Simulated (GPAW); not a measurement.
The system is SnSe2.

```
CELL_PARAMETERS angstrom
3.81100 0.00000 0.00000
-1.90550 3.30042 0.00000
0.00000 0.00000 6.13600
ATOMIC_POSITIONS crystal
Sn 0.00000 0.00000 0.00000
Se 0.66667 0.33333 0.75100
Se 0.33333 0.66667 0.24900
```

```yaml
Program: GPAW 26.7.0
Task: relaxation of cell and atoms
Functional: PW91
Potentials_or_basis: PAW data sets generated in the run's folder for this functional
Cutoff: 600 eV
Basis: pw
k_mesh: 6 × 6 × 3
Occupations: fermi-dirac, width 0.05 eV
Spin: no spin polarisation
```

At the start: pressure 5.3 GPa; volume 25.73 Å³/atom.

**Question.** How do energy, volume and symmetry change on relaxing?

**Answer.** Over 38 steps the energy falls by 36.4 meV/atom and the volume is 28.41 Å³/atom (+10.4 %); space group P-3m1 (No. 164, to 0.05 Å).

Step by step:
```csv
step,energy change (eV),largest force (eV/Å),pressure (GPa),volume (Å³)
1,0.0000,0.7345,5.30,77.18
2,-0.0297,0.5678,4.33,77.84
3,-0.0680,0.2822,2.70,79.06
4,-0.0894,0.0483,0.83,80.66
5,-0.0841,0.3369,-0.83,82.44
6,-0.0849,0.3265,-0.79,82.41
7,-0.0862,0.3059,-0.70,82.35
8,-0.0881,0.2759,-0.57,82.27
9,-0.0901,0.2375,-0.41,82.17
10,-0.0920,0.1919,-0.22,82.06
11,-0.0935,0.1410,-0.01,81.94
12,-0.0946,0.0873,0.21,81.84
13,-0.0951,0.0301,0.44,81.76
14,-0.0951,0.0231,0.64,81.74
15,-0.0952,0.0219,0.63,81.74
16,-0.0953,0.0195,0.62,81.76
17,-0.0954,0.0160,0.60,81.78
18,-0.0955,0.0114,0.57,81.82
19,-0.0957,0.0059,0.54,81.86
20,-0.0959,0.0005,0.51,81.90
21,-0.0961,0.0076,0.47,81.95
22,-0.0964,0.0161,0.42,82.02
23,-0.0967,0.0260,0.36,82.10
24,-0.0970,0.0370,0.30,82.19
25,-0.0973,0.0489,0.22,82.30
26,-0.0976,0.0606,0.15,82.42
27,-0.0980,0.0710,0.08,82.56
28,-0.0985,0.0787,0.02,82.70
29,-0.0990,0.0819,-0.02,82.85
30,-0.0997,0.0793,-0.03,82.99
31,-0.1005,0.0697,-0.01,83.13
32,-0.1015,0.0527,0.04,83.26
33,-0.1026,0.0305,0.11,83.41
34,-0.1037,0.0087,0.19,83.59
35,-0.1049,0.0041,0.23,83.84
36,-0.1063,0.0011,0.20,84.20
37,-0.1078,0.0188,0.10,84.67
38,-0.1092,0.0425,-0.01,85.23
```

Final structure:
```
Sn Se
1.0
     3.87805    0.00000    0.00000
    -1.93903    3.35849    0.00000
     0.00000    0.00000    6.54395
Sn Se
1 2
Direct
  0.00000 0.00000 0.00000
  0.66667 0.33333 0.75693
  0.33333 0.66667 0.24307
```

Caveat: the real-space grid changes only in steps as the cell moves; this functional lacks dispersion, which binds the layers, so the pressure and a relaxed spacing across them are unreliable; the volume moved by +10 % from the deposited cell, more than functionals usually miss.

Cost: the PW91 cell relaxation behind this (3 atoms in its input) took 13 min on one thread of Arm Neoverse V1. The host was shared with other jobs.
